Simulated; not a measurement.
Relativity in MnSe

```yaml
crystal:
  lattice:
    - [0.00000, 2.72400, 2.72400]
    - [2.72400, 0.00000, 2.72400]
    - [2.72400, 2.72400, 0.00000]
  atoms:
    - { symbol: Mn, position: [0.00000, 0.00000, 0.00000] }
    - { symbol: Se, position: [0.50000, 0.50000, 0.50000] }
```

Atoms are numbered in the order listed.

Conventional cell: a = 5.448 Å, b = 5.448 Å, c = 5.448 Å, α = 90.00°, β = 90.00°, γ = 90.00°. Mn (atom 1) is surrounded by 6 Se at 2.72 Å. Around Se (atom 2) lie 6 Mn at 2.72 Å.

The cell is COD entry 9008676, as deposited and not checked against the literature; nothing was relaxed. It is an old determination, and later ones may differ.

Other magnetic orders may lie lower; this is the state that the run reached.

One fixed cell is solved with PBE by all-electron LAPW under different relativistic treatments. Pressure is positive in compression.

Numerical set-up: a Γ-centred 10×10×10 k mesh, Fermi–Dirac smearing of 0.05 eV, basis error target 0.25 meV/atom, spin-polarised from start moments Mn1 4 μB.

| setting | P (GPa) | lowest level at Γ above −25 eV, from the valence-band top or, without a gap, the Fermi level (eV) |
| --- | --- | --- |
| scalar-relativistic | -1.39 | -14.49 |
| non-relativistic | ? | ? |
| with spin–orbit coupling | -1.40 | -14.49 |

(1) Fill in "lowest level at Γ above −25 eV, from the valence-band top or, without a gap, the Fermi level (eV)" for the row "non-relativistic".

(2) Fill in "P (GPa)" for the row "non-relativistic".

## Answers

(1) -14.01.

(2) -0.84.

Timing: 3 timed runs behind this (inputs of 2 atoms) took 37 s to 7.4 min of wall time each, on one thread (processor not recorded). The program was a development build.
